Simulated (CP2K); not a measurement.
# PdRh (R-3m) in CP2K: band structure with r2SCAN

Aim: the band structure of PdRh with r2SCAN.

All numbers are computed with CP2K 2026.2; they aren't measurements. Logs are shortened: lines on timing, memory, paths and dates and some standing lists are left out, and cuts for length are marked.

## 1. The structure

It takes space group R-3m (No. 166, trigonal). Conventional cell: a = 2.758 Å, b = 2.758 Å, c = 13.486 Å, α = 90.00°, β = 90.00°, γ = 120.00°. Pd (site symmetry -3m) is surrounded by 6 Rh at 2.75 Å and 6 Pd at 2.76 Å. Rh (site symmetry -3m) has 6 Pd at 2.75 Å and 6 Rh at 2.76 Å as nearest neighbours.

The cell comes from a database or a generator and needn't be the stable form of this composition.

## 2. Band structure, r2SCAN

pdrh_bands.inp

```
&GLOBAL
  PROJECT pdrh_bands
  RUN_TYPE ENERGY_FORCE
  PRINT_LEVEL LOW
&END GLOBAL
&FORCE_EVAL
  METHOD QS
  STRESS_TENSOR ANALYTICAL
  &DFT
    BASIS_SET_FILE_NAME BASIS_MOLOPT_UZH
    POTENTIAL_FILE_NAME POTENTIAL_UZH
    &MGRID
      CUTOFF 675
      REL_CUTOFF 60
      NGRIDS 4
    &END MGRID
    &QS
      METHOD GPW
      EPS_DEFAULT 1.0E-9
    &END QS
    &KPOINTS
      SCHEME MONKHORST-PACK 11 11 11
      GAMMA_CENTERED T
      SYMMETRY T
      SYMMETRY_BACKEND SPGLIB
    &END KPOINTS
    &SCF
      SCF_GUESS ATOMIC
      EPS_SCF 1.0E-6
      MAX_SCF 100
      ADDED_MOS 16
      CHOLESKY OFF
      EPS_EIGVAL 1.0E-7
      &DIAGONALIZATION ON
        ALGORITHM STANDARD
      &END DIAGONALIZATION
      &MIXING ON
        METHOD BROYDEN_MIXING
        ALPHA 0.4
        BETA 1.5
        NBUFFER 8
      &END MIXING
      &SMEAR ON
        METHOD FERMI_DIRAC
        ELECTRONIC_TEMPERATURE [K] 1160.452
      &END SMEAR
    &END SCF
    &XC
      &XC_FUNCTIONAL
        &MGGA_X_R2SCAN
        &END MGGA_X_R2SCAN
        &MGGA_C_R2SCAN
        &END MGGA_C_R2SCAN
      &END XC_FUNCTIONAL
    &END XC
    &PRINT
      &KPOINTS ON
      &END KPOINTS
      &MULLIKEN ON
      &END MULLIKEN
      &MO ON
        ENERGIES T
        OCCUPATION_NUMBERS T
        &EACH
          QS_SCF 0
        &END EACH
        ADD_LAST NUMERIC
      &END MO
      &BAND_STRUCTURE
        FILE_NAME bands.bs
        ADDED_MOS 4
        &KPOINT_SET
          UNITS B_VECTOR
          NPOINTS 8
          SPECIAL_POINT GAMMA 0.00000000 0.00000000 0.00000000
          SPECIAL_POINT L 0.50000000 0.00000000 0.00000000
          SPECIAL_POINT B1 0.50000000 0.18758584 -0.18758584
        &END KPOINT_SET
        &KPOINT_SET
          UNITS B_VECTOR
          NPOINTS 8
          SPECIAL_POINT B 0.81241416 0.50000000 0.18758584
          SPECIAL_POINT Z 0.50000000 0.50000000 0.50000000
          SPECIAL_POINT GAMMA 0.00000000 0.00000000 0.00000000
          SPECIAL_POINT X 0.34379292 0.00000000 -0.34379292
        &END KPOINT_SET
        &KPOINT_SET
          UNITS B_VECTOR
          NPOINTS 8
          SPECIAL_POINT Q 0.65620708 0.34379292 0.00000000
          SPECIAL_POINT F 0.50000000 0.50000000 0.00000000
          SPECIAL_POINT P1 0.65620708 0.65620708 0.18758584
          SPECIAL_POINT Z 0.50000000 0.50000000 0.50000000
        &END KPOINT_SET
        &KPOINT_SET
          UNITS B_VECTOR
          NPOINTS 8
          SPECIAL_POINT L 0.50000000 0.00000000 0.00000000
          SPECIAL_POINT P 0.81241416 0.34379292 0.34379292
        &END KPOINT_SET
      &END BAND_STRUCTURE
    &END PRINT
  &END DFT
  &SUBSYS
    &CELL
      A 4.7690197085 0.0000000000 0.0000000000
      B 3.9712733968 2.6405561134 0.0000000000
      C 3.9712733968 1.1997732936 2.3522501211
      PERIODIC XYZ
    &END CELL
    &COORD
      SCALED
      Pd  0.0000000000 0.0000000000 0.0000000000
      Rh  0.5000000000 0.5000000000 0.5000000000
    &END COORD
    &KIND Pd
      BASIS_SET TZVP-MOLOPT-SCAN-GTH-q18
      POTENTIAL GTH-SCAN-q18
    &END KIND
    &KIND Rh
      BASIS_SET TZVP-MOLOPT-SCAN-GTH-q17
      POTENTIAL GTH-SCAN-q17
    &END KIND
    &PRINT
      &ATOMIC_COORDINATES ON
      &END ATOMIC_COORDINATES
      &CELL ON
      &END CELL
    &END PRINT
  &END SUBSYS
  &PRINT
    &FORCES ON
    &END FORCES
    &STRESS_TENSOR ON
    &END STRESS_TENSOR
  &END PRINT
&END FORCE_EVAL
```

Potentials or basis: POTENTIAL_UZH Pd GTH-SCAN-q18, Rh GTH-SCAN-q17; TZVP-MOLOPT-SCAN-GTH basis.

Run with:

```console
$ OMP_NUM_THREADS=1 cp2k.psmp -i pdrh_bands.inp -o pdrh_bands.out
```

pdrh_bands.out:

```text

 CP2K| version string:                                       CP2K version 2026.2
 CP2K| Input file name                                            pdrh_bands.inp

 GLOBAL| Force Environment number                                              1
 GLOBAL| Basis set file name                                    BASIS_MOLOPT_UZH
 GLOBAL| Potential file name                                       POTENTIAL_UZH
 GLOBAL| MM Potential file name                                     MM_POTENTIAL
 GLOBAL| Coordinate file name                                      __STD_INPUT__
 GLOBAL| Method name                                                        CP2K
 GLOBAL| Project name                                                 pdrh_bands
 GLOBAL| Run type                                                   ENERGY_FORCE
 GLOBAL| FFT library                                                       FFTW3
 GLOBAL| Diagonalization library                                       ScaLAPACK
 GLOBAL| Cholesky decomposition library                                ScaLAPACK
 GLOBAL| DGEMM library                                                      BLAS
 GLOBAL| Direct generalized diagonalization requested                          F
 GLOBAL| Matrix multiplication library                                 ScaLAPACK
 GLOBAL| Global print level                                                  LOW
 GLOBAL| Total number of message passing processes                             1
 GLOBAL| Number of threads for this process                                    1
 GLOBAL| CPU model name                                                  UNKNOWN

 CELL| Volume [angstrom^3]:                                            29.621566
 CELL| Vector a [angstrom]:       4.769     0.000     0.000   |a| =     4.769020
 CELL| Vector b [angstrom]:       3.971     2.641     0.000   |b| =     4.769020
 CELL| Vector c [angstrom]:       3.971     1.200     2.352   |c| =     4.769020
 CELL| Angle (b,c), alpha [degree]:                                    33.620498
 CELL| Angle (a,c), beta  [degree]:                                    33.620498
 CELL| Angle (a,b), gamma [degree]:                                    33.620498
 CELL| Numerically orthorhombic:                                              NO
 CELL| Periodicity                                                           XYZ

 CELL_REF| Volume [angstrom^3]:                                        29.621566
 CELL_REF| Vector a [angstrom     4.769     0.000     0.000   |a| =     4.769020
 CELL_REF| Vector b [angstrom     3.971     2.641     0.000   |b| =     4.769020
 CELL_REF| Vector c [angstrom     3.971     1.200     2.352   |c| =     4.769020
 CELL_REF| Angle (b,c), alpha [degree]:                                33.620498
 CELL_REF| Angle (a,c), beta  [degree]:                                33.620498
 CELL_REF| Angle (a,b), gamma [degree]:                                33.620498
 CELL_REF| Numerically orthorhombic:                                          NO
 CELL_REF| Periodicity                                                       XYZ

[... 8 lines left out ...]
 TOTAL NUMBERS AND MAXIMUM NUMBERS

  Total number of            - Atomic kinds:                                   2
                             - Atoms:                                          2
                             - Shell sets:                                     2
                             - Shells:                                        22
                             - Primitive Cartesian functions:                 14
                             - Cartesian basis functions:                     82
                             - Spherical basis functions:                     70

  Maximum angular momentum of- Orbital basis functions:                        3
                             - Local part of the GTH pseudopotential:          2
                             - Non-local part of the GTH pseudopotential:      4

 MODULE QUICKSTEP: ATOMIC COORDINATES IN ANGSTROM

   Atom Kind Element         X             Y             Z       Z(eff)     Mass
      1    1 Pd   46      0.000000      0.000000      0.000000  18.0000 106.4200
      2    2 Rh   45      6.355783      1.920165      1.176125  17.0000 102.9055

 SCF PARAMETERS         Density guess:                                    ATOMIC
                        --------------------------------------------------------
                        max_scf:                                             100
[... 7 lines left out ...]
                        --------------------------------------------------------
                        level_shift [a.u.]:                             0.000000
                        added MOs                                        16    0
                        --------------------------------------------------------
[... 69 lines left out ...]
 Number of occupied orbitals:                                                 18
 Number of molecular orbitals:                                                34

 Number of orbital functions:                                                 70
 Number of independent orbital functions:                                     70

 SCF WAVEFUNCTION OPTIMIZATION

  Step     Update method      Time    Convergence         Total energy    Change
  ------------------------------------------------------------------------------
     1 NoMix/Diag. 0.40E+00   40.6     0.54261094      -233.1802635016 -2.33E+02
     2 Broy./Diag. 0.40E+00   54.4     0.94082303      -235.3629265354 -2.18E+00
     3 Broy./Diag. 0.40E+00   54.5     0.45311459      -233.7055195316  1.66E+00
     4 Broy./Diag. 0.40E+00   54.4     0.08343755      -233.1642236357  5.41E-01
     5 Broy./Diag. 0.40E+00   54.5     0.06688640      -232.5825025541  5.82E-01
     6 Broy./Diag. 0.40E+00   54.8     0.12546556      -232.5692296336  1.33E-02
     7 Broy./Diag. 0.40E+00   54.8     0.01894135      -232.6222775999 -5.30E-02
     8 Broy./Diag. 0.40E+00   54.8     0.00791893      -232.6329412948 -1.07E-02
     9 Broy./Diag. 0.40E+00   54.6     0.00479557      -232.6293525121  3.59E-03
    10 Broy./Diag. 0.40E+00   54.6     0.00093939      -232.6280005328  1.35E-03
    11 Broy./Diag. 0.40E+00   54.6     0.00023322      -232.6282296104 -2.29E-04
    12 Broy./Diag. 0.40E+00   54.8     0.00006285      -232.6283618299 -1.32E-04
    13 Broy./Diag. 0.40E+00   54.7     0.00001534      -232.6285206527 -1.59E-04
    14 Broy./Diag. 0.40E+00   54.7     0.00001964      -232.6284446547  7.60E-05
    15 Broy./Diag. 0.40E+00   54.7     0.00000830      -232.6284141602  3.05E-05
    16 Broy./Diag. 0.40E+00   54.6     0.00000298      -232.6284301863 -1.60E-05
    17 Broy./Diag. 0.40E+00   54.7     0.00000092      -232.6284296096  5.77E-07

  *** SCF run converged in    17 steps ***

  Electronic density on regular grids:        -34.9999999928        0.0000000072
  Core density on regular grids:               34.9999999867       -0.0000000133
  Total charge density on r-space grids:       -0.0000000061
  Total charge density g-space grids:          -0.0000000061

  Overlap energy of the core charge distribution:               0.00000000000001
  Self energy of the core charge distribution:               -404.19499544779296
  Core Hamiltonian energy:                                     94.95539470217534
  Hartree energy:                                             100.23500802442037
  Exchange-correlation energy:                                -23.62001909775673
  Electronic entropic energy:                                  -0.00381778958188
  Fermi energy:                                                 0.57375662928444

  Total energy:                                              -232.62842960961260
  Total energy (extrapolated to T->0):                       -232.62652071482165

 MO| EIGENVALUES AND OCCUPATION NUMBERS FOR K POINT 1
 MO|
 MO|  Index      Eigenvalue [a.u.]        Eigenvalue [eV]             Occupation
 MO|      1              -2.610416             -71.033041               2.000000
 MO|      2              -2.387271             -64.960954               2.000000
 MO|      3              -1.327490             -36.122843               2.000000
 MO|      4              -1.315992             -35.809955               2.000000
 MO|      5              -1.315992             -35.809955               2.000000
 MO|      6              -1.179297             -32.090316               2.000000
[... 546 lines left out ...]
 MO|     33               1.773126              48.249212               0.000000
 MO|     34               1.824141              49.637408               0.000000
 MO| Sum:                                                              37.683282
 MO| E(Fermi):            0.573757 a.u.         15.612712 eV

 [... the levels of further k-points ...]

 !-----------------------------------------------------------------------------!
                     Mulliken Population Analysis

 #  Atom  Element  Kind  Atomic population                           Net charge
       1     Pd       1         17.796486                              0.203514
       2     Rh       2         17.203514                             -0.203514
 # Total charge                             35.000000                 -0.000000

 !-----------------------------------------------------------------------------!

 KPOINTS| Band Structure Calculation
 KPOINTS| Number of k-point sets                                               4
 KPOINTS| Number of added MOs/bands                                            4
 KPOINTS| Number of k-points in set    1                                      17
 KPOINTS| In units of b-vector [2pi/Bohr]
 KPOINTS| Special point     1       GAMMA     0.000000     0.000000     0.000000
 KPOINTS| Special point     2           L     0.500000     0.000000     0.000000
 KPOINTS| Special point     3          B1     0.500000     0.187586    -0.187586
 KPOINTS| Number of k-points in set    2                                      25
 KPOINTS| In units of b-vector [2pi/Bohr]
 KPOINTS| Special point     1           B     0.812414     0.500000     0.187586
 KPOINTS| Special point     2           Z     0.500000     0.500000     0.500000
 KPOINTS| Special point     3       GAMMA     0.000000     0.000000     0.000000
 KPOINTS| Special point     4           X     0.343793     0.000000    -0.343793
 KPOINTS| Number of k-points in set    3                                      25
 KPOINTS| In units of b-vector [2pi/Bohr]
 KPOINTS| Special point     1           Q     0.656207     0.343793     0.000000
 KPOINTS| Special point     2           F     0.500000     0.500000     0.000000
 KPOINTS| Special point     3          P1     0.656207     0.656207     0.187586
 KPOINTS| Special point     4           Z     0.500000     0.500000     0.500000
 KPOINTS| Number of k-points in set    4                                       9
 KPOINTS| In units of b-vector [2pi/Bohr]
 KPOINTS| Special point     1           L     0.500000     0.000000     0.000000
 KPOINTS| Special point     2           P     0.812414     0.343793     0.343793

 ENERGY| Total FORCE_EVAL ( QS ) energy [hartree]           -232.628430732611804

 FORCES| Atomic forces [hartree/bohr]
 FORCES|   Atom     x               y               z               |f|
 FORCES|      1 -5.28333470E-13 -2.47869198E-13 -7.62927365E-14   5.88554141E-13
 FORCES|      2  3.77215868E-13  7.34585337E-14  8.50564764E-14   3.93602047E-13
 FORCES| Sum    -1.51117602E-13 -1.74410665E-13  8.76373988E-15
 FORCES| Total atomic force                                       2.30938114E-13

 STRESS| Analytical stress tensor [bar]
 STRESS|                        x                   y                   z
 STRESS|      x        1.35063299867E+04   3.03374021776E+03   1.85820168222E+03
 STRESS|      y        3.03374021776E+03   4.38115370578E+03   5.61392825413E+02
 STRESS|      z        1.85820168222E+03   5.61392825413E+02   3.80846554642E+03
 STRESS| 1/3 Trace                                             7.23198307963E+03
 STRESS| Determinant                                           1.77253042764E+11

 STRESS| Eigenvectors and eigenvalues of the analytical stress tensor [bar]
 STRESS|                        1                   2                   3
 STRESS| Eigenvalues   3.46460693628E+03   3.46462013265E+03   1.47667221700E+04
 STRESS|      x          -0.063101289264     -0.327927749886      0.942593028909
 STRESS|      y          -0.361026086493      0.888012349084      0.284770491355
 STRESS|      z           0.930418396295      0.322331287234      0.174425196303
```

It took 18 min on 1 thread of Arm Neoverse N1, shared host; peak memory 0.64 GiB.

Results:

```
Free energy            : -6330.1415 eV
Pressure               : 0.7 GPa
Band gap on the k mesh : none (metal or under the smearing width)
Mulliken charges       : Pd +0.20; Rh -0.20 e
```

Levels at the corners of the path, in eV from the Fermi level:
```csv
point,band 13,band 14,band 15,band 16,band 17,band 18,band 19,band 20,band 21,band 22
Γ,-3.12,-3.08,-3.08,-1.32,-1.32,0.30,0.30,1.20,8.30,16.88
L,-2.85,-2.26,-2.15,-1.31,-0.25,0.83,3.95,4.54,9.68,10.32
B1,-3.06,-2.61,-1.64,-1.48,-0.24,0.22,6.81,7.10,8.24,8.39
B,-3.06,-2.61,-1.64,-1.48,-0.24,0.22,6.81,7.10,8.24,8.39
Z,-3.06,-2.87,-2.55,-2.55,-1.59,-1.59,-0.62,-0.62,15.36,15.90
Γ,-3.12,-3.08,-3.08,-1.32,-1.32,0.30,0.30,1.20,8.30,16.88
X,-3.20,-2.62,-1.71,-1.33,-0.37,0.17,6.69,7.09,8.29,9.39
Q,-3.20,-2.62,-1.71,-1.33,-0.37,0.17,6.69,7.09,8.29,9.39
F,-3.21,-0.29,0.04,0.33,0.73,0.90,1.17,3.60,8.24,11.95
P1,-3.07,-1.08,-0.32,-0.01,0.02,0.81,2.68,3.21,8.20,12.94
Z,-3.06,-2.87,-2.55,-2.55,-1.59,-1.59,-0.62,-0.62,15.36,15.90
L,-2.85,-2.26,-2.15,-1.31,-0.25,0.83,3.95,4.54,9.68,10.32
P,-3.07,-1.08,-0.32,-0.01,0.02,0.81,2.68,3.21,8.20,12.94
```

Caveat: Mulliken charges move with the basis; the basis of atomic orbitals isn't converged, which shifts pressures, moduli and gaps.
